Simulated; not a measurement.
## One input, then a changed one: HfS

First run: DFT, PBE, all-electron LAPW, scalar-relativistic.

Command: `dft run input.yaml --threads 1 --pin off --max-ram 2048MiB --backend cpu --events-out ev --progress --plain --runs-dir out` It took 22 s on 1 thread of Intel(R) Xeon(R) Platinum 8488C (Sapphire Rapids), with other jobs on the host, peak memory 0.39 GiB.

```yaml
crystal:
  lattice:
    - [3.3851959966, 0.0, 0.0]
    - [-1.6925979983, 2.9316657298, 0.0]
    - [0.0, 0.0, 3.42923596]
  atoms:
    - { symbol: Hf, position: [0.0, 0.0, 0.0] }
    - { symbol: S, position: [0.6666666667, 0.3333333333, 0.5] }
kpoints:
  mp_grid: { grid: [10, 10, 9] }
scf:
  occupations: { method: fermi_dirac, width: 0.05 }
hamiltonian:
  xc: pbe
  pseudopotentials: { kind: all_electron, lapw: { basis_error: 0.001 } }
output:
  forces: true
  stress: true
  eigenvalues: true
  populations: true
```

The cell is Materials Project entry mp-1206743, used as a structure alone.

It converges in 9 SCF iterations at a pressure of 2.27 GPa.

The input is then changed:

```diff
+  symmetry: { detect: false }
 kpoints:
```

Predict the outcome of the changed run.

It converges in 9 SCF iterations at a pressure of 2.27 GPa.
